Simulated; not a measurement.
## Point defect: Bi on a N site in Al3GaN4

These are results of DFT PBE, scalar-relativistic, plane waves, PAW, not measurements. Run with 420 eV cutoff, 2×2×2 k-mesh, shifted by half a step, Gaussian smearing of 0.01 eV, collinear spin in charge +1, -1 alone.

Host crystal, relaxed:

```
CELL_PARAMETERS angstrom
5.08300 0.00000 -0.00018
0.00000 3.15106 0.00000
-0.00358 0.00000 5.45540
ATOMIC_POSITIONS crystal
Al 0.50017 0.50000 0.16730
Al 0.00065 0.50000 0.83503
Al 0.00094 0.00000 0.33148
Ga 0.49941 0.00000 0.66622
N 0.11010 0.00000 0.66627
N 0.12283 0.50000 0.16717
N 0.62584 0.50000 0.84123
N 0.62366 0.00000 0.32529
```

Supercell of 32 atoms, rows in host cell vectors: -1 0 -1; -1 0 1; 1 2 0. Atoms relax at the host's cell from a start displaced at random by 0.05 Å near the defect, so other minima may exist. The cell is small, so energies carry finite-size errors of tenths of an eV. The host's Kohn–Sham gap is 3.37 eV. Atoms are taken from and returned to the elements' standard states. Charged cells are corrected for image charges with the computed static dielectric tensor (mean 9.2) and aligned with the host's potential at far atoms (alignment terms reach 1.05 eV; the program doubts the alignment in some charges, where it is up to 1.05 eV). No band-filling term is added, and the Fermi level counts from the host's valence band top.

Spin-orbit coupling is left out, which matters for the bands and energies of heavy elements. Starting moments were lost in some runs.

Defect: Bi on a N site at (0.110, 0.000, 0.666) of the host cell.

Q: What is the formation energy of the neutral defect?

A: 9.48 eV.

Q: Does the neutral defect carry a moment, and how do its surroundings relax?

A: The neutral run had no spin polarisation, so a moment wasn't tested. The nearest neighbours before are 3 Al at 1.91 Å, 1 Ga at 1.98 Å; after relaxation the atoms near the site are 2 Al at 2.42 Å, 1 Al at 2.43 Å, 1 Ga at 2.44 Å; the largest move is 0.55 Å.

Q: Charges +1, 0, -1 were computed. Which is stable where in the gap?

A: Among the charges computed the stable one is +1 at the valence band top, changing to 0 at 1.30 eV. In charge -1 the extra carrier would gain by moving to a band edge of the host, so it isn't bound in the gap. In charge -1 the cell has partly filled bands: a level of the defect may be part filled, the carrier may sit in the host's bands, or levels may cross between the k points, so transitions that involve it are doubtful. Other sites of the defect weren't tried. Levels between neighbouring charges: (+1/0) 1.30 eV, (0/-1) 4.22 eV.

Run times: 8 of the runs behind this took 1.9 to 69 s of wall time each (median 25 s), on 1 to 4 threads of Intel Xeon Platinum 8488C (Sapphire Rapids), where recorded. Among them: PBE single point, 3.3 s on 4 threads; PBE relaxation (3 runs), 33 to 69 s each on 4 threads. Launch command of the longest: `dft run input.yaml --threads 4 --pin off --max-ram 10240MiB --backend cpu --events-out ev --progress --plain --runs-dir out`. This isn't a like-for-like benchmark. Some machines were shared, and the program was a development build.
